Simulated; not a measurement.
**Calculated Bi-209 nuclear quadrupole resonance for AlBiO₃**

Cell: a structure deposited in the COD, its atoms then relaxed with PBE in this cell.

Space group R3c:H (No. 161); a = 5.3755, c = 13.3933 Å, γ = 120.00°.

```csv
site,Wyckoff,site symmetry,x,y,z
Al,6a,3.,0.0000,0.0000,0.7788
Bi,6a,3.,0.0000,0.0000,0.0059
O,18b,1,0.6767,0.8839,0.3729
```

One atom of each set is listed; the run and its k-mesh use a cell of 10 atoms with edges of 5.44, 5.44, 5.44 Å.

Computed with an electronic-structure code: DFT, PBE, plane waves and PAW, scalar-relativistic, 420 eV cutoff, Γ-centred 4×4×4 k-points, Fermi–Dirac smearing 0.02 eV.

Bi-209: I = 9/2, Q = -516.0 mb (year-2017 value). Static lattice, zero field.

**Question.** The simulated lines lie at 9.10, 18.2, 27.3, 36.4 MHz. What are |C_Q|, η and |V_zz| at Bi?

**Answer.** For I = 9/2 and η = 0 the lines are |C_Q|/24 times 1, 2, 3 and 4; η shifts the lowest up most. Here |C_Q| = 218 MHz, η = 0.00 and |V_zz| = 17.50 × 10²¹ V/m². The calculation gives V_zz negative; the lines don't show the sign. The site has 6 O at 2.34–2.48 Å.

An axis of threefold or higher order runs through Bi, so V_zz lies along it and η is zero.

Spin–orbit coupling is left out, which by the program's warning shifts gradients at and beside heavy atoms such as Bi by some per cent, and by up to a factor of two. Newer work puts Q(²⁰⁹Bi) near −420 mb, which would lower these couplings by about a fifth.

A run of the calculation behind this (10 atoms in its input) took 35 s (wall time) on one thread of Arm Neoverse V1. Launch command: `dft run input.yaml --threads 1 --pin off --max-ram 3072MiB --backend cpu --events-out ev --progress --plain --runs-dir out`. The host was shared with other jobs. The program was a development build.
